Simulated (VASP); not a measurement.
# TlBr in VASP: one cell, several levels of theory

TlBr built on the database structure prototype, under -3.7 % strain along x alone is computed at one geometry. Runs: PBE, r2SCAN. The results are then set beside those of the unnamed code for the same cell.

Program: VASP 6.6.1. PAW datasets, plane waves. No spin polarisation and no zero-point or thermal motion.

## Step 1: The cell

The cell comes from an earlier relaxation with r2SCAN+rVV10 in another program, then strained, with the atoms relaxed again.

Space group I4/mmm (No. 139), tetragonal; a = 4.669 Å, c = 6.357 Å in the conventional setting, 34.65 Å³ an atom. Near Tl stand 6 Br at 3.18–3.30 Å; near Br stand 6 Tl at 3.18–3.30 Å.

Structure file:

```
CELL_PARAMETERS angstrom
0.00000 3.30169 3.30169
3.17854 0.00000 3.30169
3.17854 3.30169 0.00000
ATOMIC_POSITIONS crystal
Tl 0.00000 0.00000 0.00000
Br 0.50000 0.50000 0.50000
```

## Step 2: PBE

Contents of INCAR:

```
ENCUT = 520.000000
SIGMA = 0.020000
EDIFF = 1.00e-07
GGA = PE
PREC = Accurate
IBRION = -1
ISIF = 2
ISMEAR = -1
NBANDS = 17
NELM = 120
NSW = 0
LASPH = .TRUE.
LCHARG = .FALSE.
LWAVE = .FALSE.
LREAL = .FALSE.
```

Contents of KPOINTS:

```
KPOINTS created by Atomic Simulation Environment
0
Gamma
6 6 6
0 0 0
```

Contents of KPOINTS_OPT:

```
special points
7
Reciprocal
0.0000000000 0.0000000000 0.0000000000 1
0.5000000000 0.0000000000 0.5000000000 1
0.6250000000 0.2500000000 0.6250000000 1
0.3750000000 0.3750000000 0.7500000000 1
0.5000000000 0.5000000000 0.5000000000 1
0.5000000000 0.2500000000 0.7500000000 1
0.0000000000 0.0000000000 0.5000000000 1
```

Contents of POSCAR:

```
Tl Br
 1.0000000000000000
     0.0000000000000000    3.3016900214999998    3.3016900214999998
     3.1785369836999999    0.0000000000000000    3.3016900214999998
     3.1785369836999999    3.3016900214999998    0.0000000000000000
 Tl  Br
   1   1
Cartesian
  0.0000000000000000  0.0000000000000000  0.0000000000000000
  3.1785369836999995  3.3016900215000002  3.3016900215000007
```

The run uses the recommended PBE PAW datasets (20 valence electrons a neutral cell).

Run with:

```console
$ mpirun -np 1 vasp_std
```

Standard output, without the iteration lines:

```text
POSCAR found type information on POSCAR TlBr
 POSCAR found :  2 types and       2 ions
 LDA part: xc-table for (Slater+PW92), standard interpolation
 POSCAR, INCAR and KPOINTS ok, starting setup
 FFT: planning ... GRIDC
 FFT: planning ... GRID_SOFT
 FFT: planning ... GRID
 WAVECAR not read
 entering main loop
 Start KPOINTS_OPT (optional k-point list driver)
k-point batch [1-7\7]
```

OSZICAR:

```text
N       E                     dE             d eps       ncg     rms          rms(c)
DAV:   1     0.962687675678E+02    0.96269E+02   -0.94627E+03  1052   0.100E+03
DAV:   2    -0.183146098312E+01   -0.98100E+02   -0.95144E+02  1256   0.219E+02
DAV:   3    -0.573051768820E+01   -0.38991E+01   -0.38888E+01  1209   0.377E+01
DAV:   4    -0.575496968777E+01   -0.24452E-01   -0.24449E-01  1340   0.348E+00
DAV:   5    -0.575522501603E+01   -0.25533E-03   -0.25532E-03  1312   0.348E-01    0.338E+00
DAV:   6    -0.557081528555E+01    0.18441E+00   -0.34885E-01  1157   0.263E+00    0.193E+00
DAV:   7    -0.556191467201E+01    0.89006E-02   -0.11336E-01  1081   0.136E+00    0.871E-01
DAV:   8    -0.556671847038E+01   -0.48038E-02   -0.14060E-02  1125   0.756E-01    0.156E-01
DAV:   9    -0.556666340475E+01    0.55066E-04   -0.21611E-03  1233   0.257E-01    0.485E-02
DAV:  10    -0.556686468896E+01   -0.20128E-03   -0.34453E-04  1141   0.938E-02    0.227E-02
DAV:  11    -0.556688312757E+01   -0.18439E-04   -0.64517E-05  1301   0.471E-02    0.738E-03
DAV:  12    -0.556688809220E+01   -0.49646E-05   -0.11123E-05  1086   0.185E-02    0.175E-03
DAV:  13    -0.556688845846E+01   -0.36626E-06   -0.38227E-07  1397   0.377E-03    0.109E-03
DAV:  14    -0.556688862063E+01   -0.16217E-06   -0.29471E-07  1077   0.273E-03    0.279E-04
DAV:  15    -0.556688862844E+01   -0.78098E-08   -0.93748E-09   746   0.492E-04
   1 F= -.55668886E+01 E0= -.55668886E+01  d E =-.590801E-12
       N       E                     dE             ncg
DAV:   1     0.761604883057E+03   -0.37559E+04      238
DAV:   2     0.784849487231E+02   -0.68312E+03      300
DAV:   3     0.520826575820E+02   -0.26402E+02      272
DAV:   4     0.519074829559E+02   -0.17517E+00      322
DAV:   5     0.519055879590E+02   -0.18950E-02      315
DAV:   6     0.519055406312E+02   -0.47328E-04      330
DAV:   7     0.519055391280E+02   -0.15032E-05      308
DAV:   8     0.519055390799E+02   -0.48066E-07      265
```

The lines after F= are the extra pass for the points of KPOINTS_OPT, at fixed density; their E is not a total energy.

Parts of OUTCAR:

```text
k-points           NKPTS =     30   k-points in BZ     NKDIM =     30   number of bands    NBANDS=     17

   NELECT =      20.0000    total number of electrons

   dimension x,y,z NGX =    36 NGY =   36 NGZ =   36
   dimension x,y,z NGXF=    72 NGYF=   72 NGZF=   72

  energy-cutoff  :      520.00
  volume of cell :       69.30
      direct lattice vectors                 reciprocal lattice vectors
     0.000000000  3.301690021  3.301690021    -0.157305075  0.151437596  0.151437596
     3.178536984  0.000000000  3.301690021     0.157305075 -0.151437596  0.151437596
     3.178536984  3.301690021  0.000000000     0.157305075  0.151437596 -0.151437596

 k-points in reciprocal lattice and weights: KPOINTS created by Atomic Simulation Env
   0.00000000  0.00000000  0.00000000       0.005
   0.16666667 -0.00000000 -0.00000000       0.037
   0.33333333 -0.00000000 -0.00000000       0.037
   0.50000000 -0.00000000 -0.00000000       0.019
   0.16666667  0.16666667  0.00000000       0.019
   0.33333333  0.16666667 -0.00000000       0.074
   0.50000000  0.16666667 -0.00000000       0.074
  -0.33333333  0.16666667  0.00000000       0.074
[... 22 more k-points ...]

 E-fermi :   2.6167

 k-point     1 :       0.0000    0.0000    0.0000
  band No.  band energies     occupation
      1     -12.1488      2.00000
      2      -8.0548      2.00000
      3      -8.0531      2.00000
      4      -8.0510      2.00000
      5      -8.0510      2.00000
      6      -8.0352      2.00000
      7      -2.2399      2.00000
      8       0.0055      2.00000
      9       0.1661      2.00000
     10       0.1661      2.00000
     11       8.2051      0.00000
     12       8.2051      0.00000
     13       8.7866      0.00000
     14      10.0254      0.00000
     15      10.0254      0.00000
     16      10.2024      0.00000
     17      10.9406      0.00000

 k-point     2 :       0.1667   -0.0000   -0.0000
  band No.  band energies     occupation
      1     -12.1005      2.00000
      2      -8.0628      2.00000
      3      -8.0550      2.00000
      4      -8.0511      2.00000
      5      -8.0405      2.00000
      6      -8.0400      2.00000
      7      -2.6573      2.00000
      8       0.1274      2.00000
      9       0.1944      2.00000
     10       0.6383      2.00000
     11       6.6762      0.00000
     12       7.3892      0.00000
     13       7.7603      0.00000
     14       9.9049      0.00000
     15      10.5601      0.00000
     16      10.6207      0.00000
     17      12.5448      0.00000

 k-point     3 :       0.3333   -0.0000   -0.0000
  band No.  band energies     occupation
      1     -12.0002      2.00000
      2      -8.0828      2.00000
      3      -8.0778      2.00000
      4      -8.0551      2.00000
      5      -8.0250      2.00000
      6      -8.0186      2.00000
      7      -3.2494      2.00000
      8       0.2574      2.00000
      9       0.2669      2.00000
     10       1.5628      2.00000
     11       4.8686      0.00000
     12       6.3768      0.00000
     13       6.6239      0.00000
     14      10.2648      0.00000
     15      11.7541      0.00000
     16      11.7986      0.00000
     17      14.0919      0.00000

 k-point     4 :       0.5000   -0.0000   -0.0000
  band No.  band energies     occupation
      1     -11.9481      2.00000
      2      -8.0927      2.00000
      3      -8.0910      2.00000
      4      -8.0572      2.00000
      5      -8.0165      2.00000
      6      -8.0076      2.00000
      7      -3.4885      2.00000
      8       0.2926      2.00000
      9       0.3402      2.00000
     10       2.1332      2.00000
     11       4.0098      0.00000
     12       5.9866      0.00000
     13       6.1809      0.00000
     14      11.0688      0.00000
     15      12.8114      0.00000
     16      13.0509      0.00000
     17      13.1657      0.00000

 k-point     5 :       0.1667    0.1667    0.0000
  band No.  band energies     occupation
      1     -12.0946      2.00000
      2      -8.0607      2.00000
      3      -8.0565      2.00000
      4      -8.0448      2.00000
      5      -8.0374      2.00000
      6      -8.0305      2.00000
      7      -2.5911      2.00000
      8      -0.1404      2.00000
      9       0.0431      2.00000
     10       0.8377      2.00000
     11       6.0290      0.00000
     12       7.8209      0.00000
     13       8.3124      0.00000
     14       9.0076      0.00000
     15      11.4940      0.00000
     16      11.5687      0.00000
     17      11.7577      0.00000

 k-point     6 :       0.3333    0.1667   -0.0000
  band No.  band energies     occupation
      1     -12.0241      2.00000
      2      -8.0623      2.00000
      3      -8.0549      2.00000
      4      -8.0466      2.00000
      5      -8.0252      2.00000
      6      -8.0177      2.00000
      7      -2.9395      2.00000
      8      -0.1092      2.00000
      9       0.0106      2.00000
     10       1.0598      2.00000
     11       5.3238      0.00000
     12       6.9752      0.00000
     13       7.5386      0.00000
     14       9.3662      0.00000
     15      11.8891      0.00000
     16      12.5006      0.00000
     17      13.5140      0.00000

 k-point     7 :       0.5000    0.1667   -0.0000
  band No.  band energies     occupation
      1     -11.9575      2.00000
      2      -8.0744      2.00000
      3      -8.0598      2.00000
      4      -8.0484      2.00000
      5      -8.0145      2.00000
      6      -8.0067      2.00000
      7      -3.2568      2.00000
      8      -0.1631      2.00000
      9       0.1042      2.00000
     10       1.4247      2.00000
     11       4.8506      0.00000
     12       6.4472      0.00000
     13       6.7105      0.00000
     14      10.4721      0.00000
     15      12.4516      0.00000
     16      13.1739      0.00000
     17      13.4080      0.00000

[... the tables of k-points 8 to 30 left out ...]

  Total        1.7242194      0.7859004      0.7859004     -0.0000000      0.0000000      0.0000000
  in kB       39.8632994     18.1697196     18.1697196     -0.0000000      0.0000000      0.0000000
  external PRESSURE =      25.4009128 kB  Pullay stress =       0.0000000 kB

 POSITION                                       TOTAL-FORCE (eV/Angst)
 -----------------------------------------------------------------------------------
      0.00000      0.00000      0.00000        -0.000000     -0.000000      0.000000
      3.17854      3.30169      3.30169         0.000000      0.000000     -0.000000
 -----------------------------------------------------------------------------------
    total drift:                                0.000000      0.000000      0.000000

  FREE ENERGIE OF THE ION-ELECTRON SYSTEM (eV)
  ---------------------------------------------------
  free  energy   TOTEN  =        -5.5668886284 eV

  energy  without entropy=       -5.5668886284  energy(sigma->0) =       -5.56688863
```

Hardware: 1 MPI rank of Intel Xeon Platinum 8488C, shared host.

The levels at the points of KPOINTS_OPT are read from vasprun.xml.

Near the gap, in eV above the top of the last filled band v; c is the band after it:

```tsv
point	v−1	v	c	c+1
Γ	-1.97	-1.97	6.07	6.07
X	-2.72	-2.49	5.14	5.62
U	-2.30	-1.56	4.03	4.93
K	-2.30	-1.56	4.03	4.93
L	-1.79	0.00	1.88	3.85
W	-3.02	-0.84	3.81	4.84
```

PBE gives a direct gap of 1.88 eV at L. The pressure is 2.54 GPa; the forces vanish within 0.01 eV/Å.

(Continued in part 2 of 2.)

Wall times with 2 atoms in the input: PBE single point, 35 s; r2SCAN single point, 91 s. They ran on one MPI rank of Intel Xeon Platinum 8488C. The times give a sense of scale, and aren't a controlled comparison. The machines were shared, so the times are rough.
